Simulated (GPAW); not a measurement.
GaSb in GPAW: convergence with plane-wave cutoff (eV)

Input of the first run (plane-wave cutoff (eV) 200); the others differ in this setting and in those tied to it:

File run.py:

```python
from ase.dft.bandgap import bandgap
from ase.io import read, write
from ase.units import GPa
from gpaw import GPAW, PW

atoms = read('POSCAR')

calc = GPAW(mode=PW(200),
            xc='RPBE',
            kpts={'size': (5, 5, 3), 'gamma': True},
            occupations={'name': 'fermi-dirac', 'width': 0.05},
            nbands=31,
            convergence={'density': 1e-05, 'energy': 1e-05},
            maxiter=100,
            txt='gpaw.txt')
atoms.calc = calc
energy = atoms.get_potential_energy()
forces = atoms.get_forces()
stress = atoms.get_stress()
calc.write('gs.gpw')
write('result.traj', atoms)
print(f'Energy: {energy:.6f} eV')
print('Forces (eV/A):')
print(forces.round(4))
print('Stress (GPa):', (stress / GPa).round(3))
print('Fermi level:', round(calc.get_fermi_level(), 4), 'eV')
print(f'Gap: {bandgap(calc)[0]:.4f} eV, direct: {bandgap(calc, direct=True)[0]:.4f} eV')
```

POSCAR

```
GaSb
1.0
    4.3205190237      0.0000000000      0.0000000000
   -2.1602595118      3.7416792320      0.0000000000
    0.0000000000      0.0000000000      7.1329654700
Sb Ga
2 2
Direct
    0.3333333333      0.6666666667      0.3742169200
    0.6666666667      0.3333333333      0.8742169200
    0.3333333333      0.6666666667      0.0006830800
    0.6666666667      0.3333333333      0.5006830800
```

Potentials or basis: the program's PAW data sets (release 1.2.1) made for this functional, pw.

Command:

```sh
$ OMP_NUM_THREADS=1 python run.py
```

Measurements of this composition are mostly on another form, of space group No. 216.

Hardware: 1 thread of AMD EPYC 7R13 Processor (Zen 3) (shared host).

**Question.** The values tried are 200, 250, 300, 350, 400, 500, 600, 800, 1000, loosest first. From which on does the energy stay within 1 meV/atom of the tightest run that finished?

**Answer.** From 600 on.

```tsv
plane-wave cutoff (eV)	energy less the tightest run, at zero smearing (meV/atom)	pressure (GPa)	gap on the mesh (eV)	SCF cycles	CPU time (s)	peak memory (GiB)
200	516.70	1.13	0.138	10	5.2	0.14
250	455.07	1.87	0.133	10	5.9	0.14
300	307.41	-0.10	0.122	10	8.4	0.15
350	156.18	0.44	0.119	10	7.8	0.16
400	63.56	1.77	0.118	10	9.3	0.16
500	6.13	3.32	0.120	10	14	0.19
600	0.53	3.60	0.121	10	15	0.2
800	0.13	3.61	0.121	10	25	0.25
1000	0.00	3.61	0.121	10	28	0.3
```

Against the tightest run, the pressure stays within 0.1 GPa from 600 on; the gap on the mesh stays within 0.01 eV from 300 on. The tightest run that finished is the yardstick and may itself not be fully converged.

Caveat, for the tightest run too: the k mesh is coarse; spin-orbit coupling is left out, which moves the levels of the heavy elements; an odd mesh through Γ misses points on the zone boundary, where band edges often lie.
